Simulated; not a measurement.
# NbIr: a single-point run

Aim: a sound single-point run of NbIr. The structure is shown as the input types it.

Method: DFT, PBEsol, PAW with the program's default frozen-core files, scalar-relativistic.

1 further run of the same task is left out (it didn't finish).

### Step 1. The structure to begin with

Symmetry: P4/mmm, No. 123, tetragonal system. The conventional cell has a = 2.893 Å, b = 2.893 Å, c = 3.835 Å, α = 90.00°, β = 90.00°, γ = 90.00°. Around Nb (site symmetry 4/mmm) lie 8 Ir at 2.80 Å and 4 Nb at 2.89 Å. Ir (site symmetry 4/mmm) is surrounded by 8 Nb at 2.80 Å and 4 Ir at 2.89 Å.

Coordinates:

```cif
data_structure
_symmetry_space_group_name_H-M 'P4/mmm'
_symmetry_Int_Tables_number 123
_cell_length_a 2.8927
_cell_length_b 2.8927
_cell_length_c 3.8354
_cell_angle_alpha 90.000
_cell_angle_beta 90.000
_cell_angle_gamma 90.000
_cell_volume 32.09
loop_
_atom_site_label
_atom_site_type_symbol
_atom_site_symmetry_multiplicity
_atom_site_Wyckoff_symbol
_atom_site_fract_x
_atom_site_fract_y
_atom_site_fract_z
_atom_site_occupancy
Nb1 Nb 1 d 0.50000 0.50000 0.50000 1
Ir1 Ir 1 a 0.00000 0.00000 0.00000 1
```

### Step 2. The calculation

Contents of input.yaml:

```yaml
crystal:
  lattice:
    - [2.8927260031, 0.0, 0.0]
    - [0.0, 2.8927260031, 0.0]
    - [0.0, 0.0, 3.8354097177]
  atoms:
    - { symbol: Nb, position: [0.5, 0.5, 0.5] }
    - { symbol: Ir, position: [0.0, 0.0, 0.0] }
kpoints:
  mp_grid: { grid: [14, 13, 12] }
scf:
  occupations: { method: fermi_dirac, width: 0.05 }
  max_iter: 75
hamiltonian:
  xc: pbesol
  pseudopotentials: { kind: paw }
output:
  forces: true
  stress: true
  eigenvalues: true
  efg: { contact_densities: true }
```

Run with:

```
$ dft run input.yaml --threads 1 --pin off --max-ram 2048MiB --backend cpu --events-out ev --progress --plain --runs-dir out
```

**Question.** How will this run end, and is anything wrong with its input?

This run ends as converged, with warnings (gradients without spin orbit, symmetry narrowed by mesh). Its log warns: «crystal.symmetry: narrowed to the stabiliser of the k-point mesh — unitary ops 16 → 8; excluded 8 operations that carry a point of the 14×13×12 mesh (shift [0, 0 ...»

In the input, kpoints.mp_grid.grid is [14, 13, 12]. What could go wrong: uneven k-mesh. It still converged here, which does not make the setting sound.

The test: set kpoints.mp_grid.grid to [14, 14, 11].

Run times: of two timed runs behind this (inputs of 2 atoms), the shorter needed 8.2 s of wall time and the longer 13 s, on one thread of Arm Neoverse V1. The hosts were shared, so the times are rough. The program was a development build.
